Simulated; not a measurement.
NbRu:

```
CELL_PARAMETERS angstrom
3.18400 0.00000 0.00000
0.00000 3.18400 0.00000
0.00000 0.00000 3.18400
ATOMIC_POSITIONS crystal
Ru 0.50000 0.50000 0.50000
Nb 0.00000 0.00000 0.00000
```

Base run:

| Item | Value |
| --- | --- |
| Program | unnamed code |
| Functional | BLYP |
| Potentials or basis | built-in PAW |
| Cutoff | 420 eV (not typed: the program's choice for these potentials) |
| k mesh | 8 × 8 × 8 |
| Occupations | fermi-dirac, width 0.05 eV |
| Spin | no spin polarisation |

Its results: band gap on the k mesh none (metal or under the smearing width); pressure 7.1 GPa.

**Question.** The run is repeated on the same cell with these changes: functional from BLYP to r2SCAN; cutoff from 420 eV (not typed: the program's choice for these potentials) to 500 eV (not typed: the program's choice for these potentials). What comes out?

**Answer.** Band gap on the k mesh none (metal or under the smearing width); pressure -5.2 GPa.

Caveats: the PAW data sets come from PBE, with cores solved anew for the run's functional, which leaves a small shift of forces and pressure.

Wall-clock times with 2 atoms in the input: BLYP band structure, 1.8 s; r2SCAN band structure, 4 s. They ran on 2 threads of Arm Neoverse V1. This isn't a like-for-like benchmark. The hosts were shared with other jobs. The program was a development build.
